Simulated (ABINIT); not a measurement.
Te2Pd (Merenskyite):

```
Te Pd
1.0
     4.03650    0.00000    0.00000
    -2.01825    3.49571    0.00000
     0.00000    0.00000    5.12620
Te Pd
2 1
Cartesian
  2.0183 1.1652 3.8446
  0.0000 2.3305 1.2815
  0.0000 0.0000 0.0000
```

Base run:

- Program: ABINIT 10.8.3 (patched build)
- Functional: HCTH407
- Potentials or basis: JTH PAW PBE v2.0
- Cutoff: 626 eV
- k mesh: 8 × 8 × 5
- Occupations: fermi-dirac, width 0.05 eV
- Spin: no spin polarisation

Its results: band gap on the k mesh none (metal or under the smearing width); pressure 8.8 GPa; largest force 0.754 eV/Å.

Task: After a change of settings the same cell gave: band gap on the k mesh none (metal or under the smearing width); pressure 1.9 GPa; largest force 0.786 eV/Å. Which change was it?
A. functional from HCTH407 to SOGGA
B. functional from HCTH407 to PBE; k mesh from 8 × 8 × 5 to 6 × 6 × 4
C. functional from HCTH407 to PBE; k mesh from 8 × 8 × 5 to 3 × 3 × 2
D. functional from HCTH407 to WC

Result: A.

Caveats: the PAW data sets were made with another functional, which shifts forces and pressure a little; spin-orbit coupling is left out, which moves the levels of the heavy elements; the cell's inner coordinates are idealised or old, which leaves forces on the atoms.

Run times: 9 timed runs behind this (inputs of 3 atoms) took 14 s to 4 min of wall time each (median 3.3 min), on one thread of Intel Xeon 6975P-C (Granite Rapids). Of these: PBE single point (2 runs), 14 to 81 s each; HCTH407 band structure, 3.6 min; WC band structure, 3.6 min; SOGGA band structure, 4 min. Each time covers all that its run computed. The hosts were shared, so the times are rough.
